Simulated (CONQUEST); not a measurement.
InAs:

```
In As
1.0
     4.26810    0.00000    0.00000
     0.00000    4.26810    0.00000
     0.00000    0.00000    6.03600
In As
2 2
Direct
  0.00000 0.00000 0.00000
  0.50000 0.50000 0.50000
  0.00000 0.50000 0.25000
  0.50000 0.00000 0.75000
```

Base run:

* Program: CONQUEST 1.3
* Functional: PBE
* Potentials or basis: PseudoDojo NC PBE, DZ, grid cutoff 120 Ha
* k mesh: 6 × 6 × 5
* Occupations: fermi-dirac, width 0.05 eV
* Spin: no spin polarisation

Its results: band gap on the k mesh none (metal or under the smearing width); pressure 4.9 GPa.

Problem. The run is repeated on the same cell with these changes: potentials or basis from PseudoDojo NC PBE, DZ, grid cutoff 120 Ha to PseudoDojo NC PBE, SZ, grid cutoff 120 Ha. What comes out?

Solution. Band gap on the k mesh 0.14 eV; pressure 7.9 GPa.

Caveats: the atomic basis is small; the box holds several primitive cells, so bands are folded and the points are those of the box's own zone; the basis of atomic orbitals isn't converged, which shifts pressures, moduli and gaps; the run breaks the cell's symmetry a little (some runs); spin-orbit coupling is left out, which moves the levels of the heavy elements (some runs).

Timing: of two timed runs behind this (PBE single point), the shorter needed 18 s of wall time and the longer 34 s, on one thread of Intel Xeon Platinum 8488C (Sapphire Rapids). Launch command: `Conquest`. The hosts were shared with other jobs.
